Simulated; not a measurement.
# ZnS (F-43m): settings compared, part 2 of 2

The steps go on from the part before.

## 3. Single point, PBE, collinear spin, random start, 18.54 Å³/atom (volume scaled by 0.94)

The input, input.yaml:

```yaml
crystal:
  lattice:
    - [0.0, 2.6468416657, 2.6468416657]
    - [2.6468416657, 0.0, 2.6468416657]
    - [2.6468416657, 2.6468416657, 0.0]
  atoms:
    - { symbol: Zn, position: [0.75, 0.75, 0.75], spin: 0.58 }
    - { symbol: S, position: [0.0, 0.0, 0.0] }
hamiltonian:
  xc: pbe
  pseudopotentials: { kind: nc, accuracy: standard, xc_functional: pbesol }
magnetization:
  spin_polarized: true
kpoints:
  mp_grid: { grid: [9, 9, 9] }
scf:
  occupations: { method: tetrahedron }
output:
  forces: true
  stress: true
```

Potentials or basis: PseudoDojo standard (PBEsol files).

Launch:

```bash
$ dft run input.yaml --threads 1 --pin off --max-ram 2560MiB --backend cpu --events-out ev --progress --plain --runs-dir out
```

Wall time 28 s (1 thread of Arm Neoverse V1, shared host); peak memory 0.46 GiB.

Results (log left out):

| Quantity | Value |
| --- | --- |
| Free energy | -5993.2192 eV |
| Pressure | 7.0 GPa |
| Band gap on the k mesh | 2.42 eV, direct |
| Net moment | 0.00 μB per cell |
| Absolute moment | 0.00 μB per cell |

Caveat: odd divisions of the mesh miss points on the zone boundary, where band edges often lie, so the gap on the mesh can be too wide; the potentials were made for another functional, which shifts forces and pressure; with tetrahedron occupations forces and stress needn't match the slope of the energy; the starting moments weren't kept.

## 4. Single point, PBE, collinear spin, random start, 18.94 Å³/atom (volume scaled by 0.96)

input.yaml, as its differences from that of step 3:

```diff
@@ -2,5 +2,5 @@
   lattice:
-    - [0.0, 2.6468416657, 2.6468416657]
-    - [2.6468416657, 0.0, 2.6468416657]
-    - [2.6468416657, 2.6468416657, 0.0]
+    - [0.0, 2.6654820099, 2.6654820099]
+    - [2.6654820099, 0.0, 2.6654820099]
+    - [2.6654820099, 2.6654820099, 0.0]
   atoms:
@@ -20 +20,5 @@
   stress: true
+  write_density: true
+  write_potential: true
+  elf: true
+  volumetric_format: npy
```

Launch:

```bash
$ dft run input.yaml --threads 1 --pin off --max-ram 2560MiB --backend cpu --events-out ev --progress --plain --runs-dir out
```

Wall time 30 s (1 thread of Arm Neoverse V1, shared host); peak memory 0.46 GiB.

The run converged. Its results:

- Free energy: -5993.2486 eV
- Pressure: 5.0 GPa
- Band gap on the k mesh: 2.33 eV, direct
- Net moment: 0.00 μB per cell
- Absolute moment: 0.00 μB per cell

Caveat: odd divisions of the mesh miss points on the zone boundary, where band edges often lie, so the gap on the mesh can be too wide; the potentials were made for another functional, which shifts forces and pressure; with tetrahedron occupations forces and stress needn't match the slope of the energy; the starting moments weren't kept.

## 5. Single point, PBE, collinear spin, random start, 19.33 Å³/atom (volume scaled by 0.98)

input.yaml, as its differences from that of step 4:

```diff
@@ -2,5 +2,5 @@
   lattice:
-    - [0.0, 2.6654820099, 2.6654820099]
-    - [2.6654820099, 0.0, 2.6654820099]
-    - [2.6654820099, 2.6654820099, 0.0]
+    - [0.0, 2.6838652254, 2.6838652254]
+    - [2.6838652254, 0.0, 2.6838652254]
+    - [2.6838652254, 2.6838652254, 0.0]
   atoms:
@@ -20,5 +20 @@
   stress: true
-  write_density: true
-  write_potential: true
-  elf: true
-  volumetric_format: npy
```

Launch:

```bash
$ dft run input.yaml --threads 1 --pin off --max-ram 2560MiB --backend cpu --events-out ev --progress --plain --runs-dir out
```

Run time: 27 s. Hardware: 1 thread of Arm Neoverse V1, shared host; peak memory 0.47 GiB.

The run converged. Its results:

| Item | Value |
| --- | --- |
| Free energy | -5993.2687 eV |
| Pressure | 3.2 GPa |
| Band gap on the k mesh | 2.24 eV, direct |
| Net moment | 0.00 μB per cell |
| Absolute moment | 0.00 μB per cell |

Caveat: odd divisions of the mesh miss points on the zone boundary, where band edges often lie, so the gap on the mesh can be too wide; the potentials were made for another functional, which shifts forces and pressure; with tetrahedron occupations forces and stress needn't match the slope of the energy; the starting moments weren't kept.

## 6. Single point, PBE, collinear spin, random start, 19.73 Å³/atom

input.yaml, as its differences from that of step 5:

```diff
@@ -2,5 +2,5 @@
   lattice:
-    - [0.0, 2.6838652254, 2.6838652254]
-    - [2.6838652254, 0.0, 2.6838652254]
-    - [2.6838652254, 2.6838652254, 0.0]
+    - [0.0, 2.702, 2.702]
+    - [2.702, 0.0, 2.702]
+    - [2.702, 2.702, 0.0]
   atoms:
```

Potentials or basis: PseudoDojo standard (PBEsol files).

Launch:

```bash
$ dft run input.yaml --threads 1 --pin off --max-ram 2560MiB --backend cpu --events-out ev --progress --plain --runs-dir out
```

It took 27 s on 1 thread of Arm Neoverse V1, shared host; peak memory 0.47 GiB.

It converged, with:

```yaml
Free_energy: -5993.2804 eV
Pressure: 1.6 GPa
Band_gap_on_the_k_mesh: 2.15 eV, direct
Net_moment: 0.00 μB per cell
Absolute_moment: 0.00 μB per cell
```

Caveat: odd divisions of the mesh miss points on the zone boundary, where band edges often lie, so the gap on the mesh can be too wide; the potentials were made for another functional, which shifts forces and pressure; with tetrahedron occupations forces and stress needn't match the slope of the energy; the starting moments weren't kept.

## 7. Single point, PBE, collinear spin, random start, 20.12 Å³/atom (volume scaled by 1.02)

input.yaml, as its differences from that of step 6:

```diff
@@ -2,5 +2,5 @@
   lattice:
-    - [0.0, 2.702, 2.702]
-    - [2.702, 0.0, 2.702]
-    - [2.702, 2.702, 0.0]
+    - [0.0, 2.7198945612, 2.7198945612]
+    - [2.7198945612, 0.0, 2.7198945612]
+    - [2.7198945612, 2.7198945612, 0.0]
   atoms:
```

Launch:

```bash
$ dft run input.yaml --threads 1 --pin off --max-ram 2560MiB --backend cpu --events-out ev --progress --plain --runs-dir out
```

Run time: 29 s. Hardware: 1 thread of Arm Neoverse V1, shared host; peak memory 0.48 GiB.

It converged, with:

* Free energy: -5993.2845 eV
* Pressure: 0.1 GPa
* Band gap on the k mesh: 2.06 eV, direct
* Net moment: 0.00 μB per cell
* Absolute moment: 0.00 μB per cell

Caveat: odd divisions of the mesh miss points on the zone boundary, where band edges often lie, so the gap on the mesh can be too wide; the potentials were made for another functional, which shifts forces and pressure; with tetrahedron occupations forces and stress needn't match the slope of the energy; the starting moments weren't kept.

## 8. Single point, PBE, collinear spin, random start, 20.52 Å³/atom (volume scaled by 1.04)

input.yaml, as its differences from that of step 7:

```diff
@@ -2,5 +2,5 @@
   lattice:
-    - [0.0, 2.7198945612, 2.7198945612]
-    - [2.7198945612, 0.0, 2.7198945612]
-    - [2.7198945612, 2.7198945612, 0.0]
+    - [0.0, 2.7375567091, 2.7375567091]
+    - [2.7375567091, 0.0, 2.7375567091]
+    - [2.7375567091, 2.7375567091, 0.0]
   atoms:
```

Launch:

```bash
$ dft run input.yaml --threads 1 --pin off --max-ram 2560MiB --backend cpu --events-out ev --progress --plain --runs-dir out
```

Run time: 29 s. Hardware: 1 thread of Arm Neoverse V1, shared host; peak memory 0.48 GiB.

The run converged. Its results:

| Quantity | Value |
| --- | --- |
| Free energy | -5993.2819 eV |
| Pressure | -1.2 GPa |
| Band gap on the k mesh | 1.98 eV, direct |
| Net moment | 0.00 μB per cell |
| Absolute moment | 0.00 μB per cell |

Caveat: odd divisions of the mesh miss points on the zone boundary, where band edges often lie, so the gap on the mesh can be too wide; the potentials were made for another functional, which shifts forces and pressure; with tetrahedron occupations forces and stress needn't match the slope of the energy; the starting moments weren't kept.

## 9. Single point, PBE, collinear spin, random start, 20.91 Å³/atom (volume scaled by 1.06)

input.yaml, as its differences from that of step 8:

```diff
@@ -2,5 +2,5 @@
   lattice:
-    - [0.0, 2.7375567091, 2.7375567091]
-    - [2.7375567091, 0.0, 2.7375567091]
-    - [2.7375567091, 2.7375567091, 0.0]
+    - [0.0, 2.7549938462, 2.7549938462]
+    - [2.7549938462, 0.0, 2.7549938462]
+    - [2.7549938462, 2.7549938462, 0.0]
   atoms:
```

Potentials or basis: PseudoDojo standard (PBEsol files).

Launch:

```bash
$ dft run input.yaml --threads 1 --pin off --max-ram 2560MiB --backend cpu --events-out ev --progress --plain --runs-dir out
```

Wall time 30 s (1 thread of Arm Neoverse V1, shared host); peak memory 0.43 GiB.

The run converged. Its results:

```yaml
Free_energy: -5993.2733 eV
Pressure: -2.3 GPa
Band_gap_on_the_k_mesh: 1.90 eV, direct
Net_moment: 0.00 μB per cell
Absolute_moment: 0.00 μB per cell
```

Caveat: odd divisions of the mesh miss points on the zone boundary, where band edges often lie, so the gap on the mesh can be too wide; the potentials were made for another functional, which shifts forces and pressure; with tetrahedron occupations forces and stress needn't match the slope of the energy; the starting moments weren't kept.

## 10. Equation of state, PBE, collinear spin, random start

Potentials or basis: PseudoDojo PBEsol.

No new run: the results of the series are fitted here.

What came out:

```
Equilibrium volume                      : 20.16 Å³/atom
Bulk modulus                            : 69 GPa
Pressure derivative of the bulk modulus : 4.4
```

Energy against volume, from the lowest point:
```
volume (Å³/atom)  energy (meV/atom)
          18.543              32.69
          18.938              17.98
          19.332               7.94
          19.727               2.08
          20.121               0.00
          20.516               1.30
          20.910               5.65
```

Caveat: the potentials were made for another functional, which shifts forces and pressure. PBE usually gives volumes a little too large and moduli too small.

## 11. Comparison with measurements

Step 2. Against the measured gap of ZnS, 3.85 eV (direct; 19 K; quoted in “Electronic, vibrational, and thermodynamic properties of ZnS (zincblende and rocksalt structure)”, 2009, arxiv:0911.5022), the calculated 1.98 eV is off by -1.87 eV. The value is that of PBEsol, without temperature or zero-point motion. Semilocal functionals fall short of measured gaps as a rule.

Step 10. Against the measured bulk modulus of ZnS, 76.9 GPa (quoted in “Electronic, vibrational, and thermodynamic properties of ZnS (zincblende and rocksalt structure)”, 2009, arxiv:0911.5022), the calculated 69 GPa is off by -9.7 %. The fit is for a static lattice scaled at fixed shape and fixed fractional positions.
